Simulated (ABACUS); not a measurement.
# SiC (Moissanite 3C) (F-43m) in ABACUS: further runs, part 2 of 2

ABACUS 3.10.1. Earlier steps stand in the parts before.

**5. Equation of state, revTPSS, 10.55 Å³/atom (volume scaled by 1.02)**

Input file run_abacus.py:

```python
"""ABACUS run from a structure file: ASE reads it, the script writes STRU, KPT and INPUT."""
import re
import subprocess
from ase.io import read
from ase.units import Bohr

atoms = read("POSCAR")
atoms = atoms[(-atoms.numbers).argsort(kind="stable")]  # ABACUS lists atoms element by element
pseudo = {'Si': 'Si_ONCV_PBE-1.2.upf', 'C': 'C_ONCV_PBE-1.2.upf'}
orbital = {}
magmoms = None
kmesh = [6, 6, 6]
params = {
    'suffix': 'SiC',
    'calculation': 'scf',
    'basis_type': 'pw',
    'pseudo_dir': './',
    'symmetry': 1,
    'dft_functional': 'MGGA_X_REVTPSS+MGGA_C_REVTPSS',
    'ecutwfc': 95,
    'pseudo_rcut': 10,
    'nspin': 1,
    'nbands': 8,
    'ks_solver': 'dav',
    'smearing_method': 'fd',
    'smearing_sigma': 0.00367493,
    'scf_thr': 1e-08,
    'scf_nmax': 100,
    'mixing_type': 'broyden',
    'mixing_beta': 0.7,
    'cal_force': 1,
    'cal_stress': 1,
    'mixing_tau': 1,
    'kpar': 4,
}

symbols = atoms.get_chemical_symbols()
elements = list(dict.fromkeys(symbols))
lines = ["ATOMIC_SPECIES"] + [f"{e} {atoms.get_masses()[symbols.index(e)]:.4f} {pseudo[e]}" for e in elements]
if orbital:
    lines += ["", "NUMERICAL_ORBITAL"] + [orbital[e] for e in elements]
lines += ["", "LATTICE_CONSTANT", f"{1 / Bohr:.10f}", "", "LATTICE_VECTORS"]
lines += [" ".join(f"{x:.10f}" for x in v) for v in atoms.cell]
lines += ["", "ATOMIC_POSITIONS", "Direct"]
for e in elements:
    lines += ["", e, "0.0", str(symbols.count(e))]
    for i, p in enumerate(atoms.get_scaled_positions(wrap=False)):
        if symbols[i] == e:
            mag = "" if magmoms is None else " mag " + " ".join(str(x) for x in (magmoms[i] if isinstance(magmoms[i], list) else [magmoms[i]]))
            lines.append(" ".join(f"{x:.10f}" for x in p) + " 1 1 1" + mag)
open("STRU", "w").write("\n".join(lines) + "\n")
open("KPT", "w").write("K_POINTS\n0\nGamma\n%d %d %d 0 0 0\n" % tuple(kmesh))
open("INPUT", "w").write("INPUT_PARAMETERS\n" + "".join(f"{k:<20s}{v}\n" for k, v in params.items()))

done = subprocess.run(['mpirun', '-np', '4', 'abacus'])
if done.returncode:
    raise SystemExit(done.returncode)
log = open("OUT.SiC/running_scf.log").read()
print("final energy (eV):", re.findall(r"FINAL_ETOT_IS (\S+)", log))
```

Input file POSCAR:

```
SiC
1.0
    0.0000000000      2.1934308841      2.1934308841
    2.1934308841      0.0000000000      2.1934308841
    2.1934308841      2.1934308841      0.0000000000
Si C
1 1
Direct
    0.0000000000      0.0000000000      0.0000000000
    0.7500000000      0.7500000000      0.7500000000
```

Launch:

```
> OMP_NUM_THREADS=1 python run_abacus.py > log
```

Hardware: 4 MPI ranks of AMD EPYC 9R45 (Zen 5), shared host.

The run converged. Its results:

```yaml
Free_energy: -262.2996 eV
Pressure: -2.5 GPa
Band_gap_on_the_k_mesh: 1.37 eV, indirect (least direct gap 4.50 eV)
```

Caveat: the potentials were made for another functional, which shifts forces and pressure.

**6. Equation of state, revTPSS, 10.97 Å³/atom (volume scaled by 1.06)**

run_abacus.py is that of step 5.

Input file POSCAR:

```
SiC
1.0
    0.0000000000      2.2217363401      2.2217363401
    2.2217363401      0.0000000000      2.2217363401
    2.2217363401      2.2217363401      0.0000000000
Si C
1 1
Direct
    0.0000000000      0.0000000000      0.0000000000
    0.7500000000      0.7500000000      0.7500000000
```

Potentials or basis: SG15 ONCV 1.2 PBE, plane waves.

Launch:

```
> OMP_NUM_THREADS=1 python run_abacus.py > log
```

The run converged. Its results:

| Quantity | Value |
| --- | --- |
| Free energy | -262.2668 eV |
| Pressure | -9.9 GPa |
| Band gap on the k mesh | 1.40 eV, indirect (least direct gap 4.46 eV) |

Caveat: the potentials were made for another functional, which shifts forces and pressure.

**7. Equation of state, revTPSS**

No new run: the results of the series are fitted here.

What came out:

| Quantity | Value |
| --- | --- |
| Equilibrium volume | 10.43 Å³/atom |
| Bulk modulus | 219 GPa |
| Pressure derivative of the bulk modulus | 3.6 (rough: it moves with the points fitted) |

Energy against volume, from the lowest point:
```
volume (Å³/atom)  energy (meV/atom)
           9.725              35.57
          10.139               4.98
          10.553               0.00
          10.967              16.37
```

Caveat: the k mesh is coarse (spacing up to 0.42 Å⁻¹), so the values aren't converged; the potentials were made for another functional, which shifts forces and pressure. Zero-point motion and thermal expansion aren't in these numbers.

**8. Band structure, PBE**

Input file INPUT:

```
INPUT_PARAMETERS
suffix              SiC
calculation         nscf
basis_type          lcao
pseudo_dir          ./
orbital_dir         ./
symmetry            -1
dft_functional      pbe
ecutwfc             100.0
pseudo_rcut         10
nspin               1
nbands              14
ks_solver           genelpa
smearing_method     fd
smearing_sigma      0.00367493
scf_thr             1e-07
scf_nmax            100
mixing_type         broyden
mixing_beta         0.7
init_chg            file
out_band            1
```

Input file STRU:

```
ATOMIC_SPECIES
Si 28.0850 Si.upf
C 12.0110 C.upf

NUMERICAL_ORBITAL
Si_confined-atom_7au_3s3p2d1f.orb
C_confined-atom_6au_3s3p2d1f.orb

LATTICE_CONSTANT
1.8897261246

LATTICE_VECTORS
-2.1790000000 0.0000000000 2.1790000000
0.0000000000 2.1790000000 2.1790000000
-2.1790000000 2.1790000000 0.0000000000

ATOMIC_POSITIONS
Direct

Si
0.0
1
0.0000000000 0.0000000000 0.0000000000 1 1 1

C
0.0
1
0.2500000000 0.2500000000 0.2500000000 1 1 1
```

Input file KPT:

```
K_POINTS
12
Line
0.00000000 0.00000000 0.00000000 10 // G
0.50000000 0.00000000 0.50000000 10 // X
0.50000000 0.25000000 0.75000000 10 // W
0.37500000 0.37500000 0.75000000 10 // K
0.00000000 0.00000000 0.00000000 10 // G
0.50000000 0.50000000 0.50000000 10 // L
0.62500000 0.25000000 0.62500000 10 // U
0.50000000 0.25000000 0.75000000 10 // W
0.50000000 0.50000000 0.50000000 10 // L
0.37500000 0.37500000 0.75000000 1 // K
0.62500000 0.25000000 0.62500000 10 // U
0.50000000 0.00000000 0.50000000 1 // X
```

Potentials or basis: PseudoDojo NC SR 0.4.1 PBE standard, TZDP LCAO (the cutoffs set its grid).

Launch:

```
> OMP_NUM_THREADS=1 mpirun -np 4 abacus > log
```

running log:

```text
ABACUS v3.10.1

               Atomic-orbital Based Ab-initio Computation at UStc

 ------------------------------------------------------------------------------------

 READING GENERAL INFORMATION
                           global_out_dir = OUT.SiC/
                           global_in_card = INPUT
                               pseudo_dir = ./
                              orbital_dir = ./
                                    DSIZE = 4
                                    GSIZE = 1

 READING UNITCELL INFORMATION
                                    ntype = 2
                  lattice constant (Bohr) = 1.88973
              lattice constant (Angstrom) = 1

 READING ATOM TYPE 1
                               atom label = Si
                      L=0, number of zeta = 3
                      L=1, number of zeta = 3
                      L=2, number of zeta = 2
                      L=3, number of zeta = 1
             number of atom for this type = 1

 READING ATOM TYPE 2
                               atom label = C
                      L=0, number of zeta = 3
                      L=1, number of zeta = 3
                      L=2, number of zeta = 2
                      L=3, number of zeta = 1
             number of atom for this type = 1

                        TOTAL ATOM NUMBER = 2
DIRECT COORDINATES
    atom                   x                   y                   z     mag                  vx                  vy                  vz
taud_Si1            0.0000000000        0.0000000000        0.0000000000  0.0000        0.0000000000        0.0000000000        0.0000000000
taud_C1            0.2500000000        0.2500000000        0.2500000000  0.0000        0.0000000000        0.0000000000        0.0000000000

                          Volume (Bohr^3) = 139.636
                             Volume (A^3) = 20.6919

 Lattice vectors: (Cartesian coordinate: in unit of a_0)
               -2.179                  +0              +2.179
                   +0              +2.179              +2.179
               -2.179              +2.179                  +0
 Reciprocal vectors: (Cartesian coordinate: in unit of 2 pi/a_0)
            -0.229463           -0.229463           +0.229463
            +0.229463           +0.229463           +0.229463
            -0.229463           +0.229463           -0.229463
 The esolver type has been set to : ksdft_lcao

                PAO radial cut off (Bohr) = 10

[... 139 lines left out ...]
 -------------------------------------------

 SETUP SEARCHING RADIUS FOR PROGRAM TO SEARCH ADJACENT ATOMS
                  longest orb rcut (Bohr) = 7
   longest nonlocal projector rcut (Bohr) = 1.94
                     search radius (Bohr) = 17.9
              searching radius is (Bohr)) = 17.9
         searching radius unit is (Bohr)) = 1.89
                         PeriodicBoundary = 1
                        Radius(unit:lat0) = 9.46
                                   glayer = [ 5, 5, 5 ]
                             glayer_minus = [ 4, 4, 4 ]

Find the coordinate range of the input atom(unit:lat0).
                                  min_tau = [ -18.5, -17.4, -17.4 ]
                                  max_tau = [ 17.4, 18.5, 18.5 ]
                                BoxNumber = [ 9, 9, 9 ]

 SETUP EXTENDED REAL SPACE GRID FOR GRID INTEGRATION
                          real space grid = [ 40, 40, 40 ]
                 big cell numbers in grid = [ 8, 8, 8 ]
             meshcell numbers in big cell = [ 5, 5, 5 ]
                        extended fft grid = [ 12, 12, 12 ]
                dimension of extened grid = [ 33, 33, 33 ]
                            UnitCellTotal = 125
              Atom number in sub-FFT-grid = 2
    Local orbitals number in sub-FFT-grid = 58
                                ParaV.nnr = 68209
                                 init_chg = file
 try to read charge from file
 Read in the charge density: OUT.SiC//SiC-CHARGE-DENSITY.restart

 LCAO ALGORITHM --------------- ION=   1  ELEC=   1--------------------------------
[... levels at 102 k points of this process ...]

 Density error is 0.00000000000
----------------------------------------------------------
     Energy           Rydberg                 eV
----------------------------------------------------------
 E_KohnSham     -20.5697623619       -279.8659746278
 E_KS(sigma->0) -20.5697623566       -279.8659745554
 E_Harris       -20.5697623619       -279.8659746278
 E_band         2.0822246144         28.3301192722
 E_one_elec     5.5882350835         76.0318388991
 E_Hartree      2.3297224689         31.6975003361
 E_xc           -7.5564981342        -102.8114315512
 E_Ewald        -20.9312217695       -284.7838821670
 E_entropy(-TS) -0.0000000106        -0.0000001447
 E_descf        0.0000000000         0.0000000000
 E_exx          0.0000000000         0.0000000000
 E_Fermi        0.7506193701         10.2127004630
----------------------------------------------------------

 charge density convergence is achieved
 final etot is -279.86597463 eV
 EFERMI = 10.212700463 eV

 STATE ENERGY(eV) AND OCCUPATIONS    NSPIN == 1
 1/102 kpoint (Cartesian) = 0.0000 0.0000 0.0000 (600 pws)
       1       -5.88761      0.0196078
       2        9.49217      0.0196078
       3        9.49217      0.0196078
       4        9.49217      0.0196078
       5        15.7714    1.02374e-50
       6        16.8094    9.85942e-60
       7        16.8094    9.85942e-60
       8        16.8094    9.85942e-60
       9        24.0415        0.00000
      10        24.0415        0.00000
      11        26.0099        0.00000
      12        26.8199        0.00000
      13        26.8199        0.00000
      14        26.8199        0.00000
[... 66 lines left out ...]
       1       -4.31591      0.0196078
       2        6.14825      0.0196078
       3        7.55911      0.0196078
       4        7.55911      0.0196078
       5        13.5606    1.63316e-31
       6        15.8588    1.78410e-51
       7        20.0822    3.69349e-88
       8        20.0822    3.69349e-88
       9        21.0264        0.00000
      10        25.8568        0.00000
      11        30.0143        0.00000
      12        30.0143        0.00000
      13        30.8013        0.00000
      14        31.4744        0.00000

[... levels at 96 further k points ...]

 --------------------------------------------
 !FINAL_ETOT_IS -279.8659746277535 eV
 --------------------------------------------

 Output bands in file: OUT.SiC/BANDS_1.dat
```

stdout:

```text
ABACUS v3.10.1

               Atomic-orbital Based Ab-initio Computation at UStc

 UNIFORM GRID DIM        : 40 * 40 * 40
 UNIFORM GRID DIM(BIG)   : 8 * 8 * 8
 ---------------------------------------------------------
 ---------------------------------------------------------
 SPIN    KPOINTS         PROCESSORS  THREADS     NBASE
 1       102             4           4           58
 ---------------------------------------------------------
 Use Systematically Improvable Atomic bases
 ---------------------------------------------------------
 ELEMENT ORBITALS        NBASE       NATOM       XC
 Si      3s3p2d1f-7au    29          1
 C       3s3p2d1f-6au    29          1
 ---------------------------------------------------------
 Initial plane wave basis and FFT box
 ---------------------------------------------------------
 -------------------------------------------
 NONSELF-CONSISTENT :
 -------------------------------------------
 START CHARGE      : file
 ITER       ETOT/eV          EDIFF/eV         DRHO
 GE1     -2.79865975e+02   0.00000000e+00   0.0000e+00
```

Results:

```yaml
Band_gap_along_the_path: 1.38 eV, indirect (least direct gap 4.57 eV)
```

Levels at the corners of the path, in eV from the Fermi level:
```tsv
point	band 1	band 2	band 3	band 4	band 5	band 6	band 7	band 8
Γ	-16.14	-0.76	-0.76	-0.76	5.52	6.56	6.56	6.56
X	-11.15	-8.56	-3.95	-3.95	0.62	3.58	13.28	13.28
W	-10.92	-7.79	-5.75	-5.45	4.47	8.70	8.71	9.05
K	-11.15	-8.04	-6.30	-3.36	2.37	7.04	11.10	11.71
Γ	-16.14	-0.76	-0.76	-0.76	5.52	6.56	6.56	6.56
L	-12.60	-9.30	-1.81	-1.81	4.68	6.48	6.48	9.32
U	-11.15	-8.04	-6.30	-3.36	2.37	7.04	11.10	11.71
W	-10.92	-7.79	-5.75	-5.45	4.47	8.70	8.71	9.05
L	-12.60	-9.30	-1.81	-1.81	4.68	6.48	6.48	9.32
K	-11.15	-8.04	-6.30	-3.36	2.37	7.04	11.10	11.71
U	-11.15	-8.04	-6.30	-3.36	2.37	7.04	11.10	11.71
X	-11.15	-8.56	-3.95	-3.95	0.62	3.58	13.28	13.28
```

Caveat: the atomic orbitals were generated for these runs and aren't a published set; the density is read from an earlier self-consistent run, whose mesh may be coarse; the basis of atomic orbitals isn't converged, which shifts pressures, moduli and gaps.

**9. Against experiment**

Step 2. Against the measured gap of SiC, 2.4 eV (indirect; quoted in “Insight into the structural, elastic and electronic properties of a new orthorhombic 6O-SiC polytype”, 2020, pmc:7200658), the calculated 1.35 eV is off by -1.05 eV. The value is that of revTPSS, without temperature or zero-point motion.

Step 8. Against the measured gap of SiC, 2.4 eV (indirect; quoted in “Insight into the structural, elastic and electronic properties of a new orthorhombic 6O-SiC polytype”, 2020, pmc:7200658), the calculated 1.38 eV is off by -1.02 eV. The value is that of PBE in an atomic basis (PseudoDojo NC SR 0.4.1 PBE standard, TZDP LCAO (the cutoffs set its grid)), whose error adds to the functional's,, without temperature or zero-point motion. Semilocal functionals fall short of measured gaps as a rule.
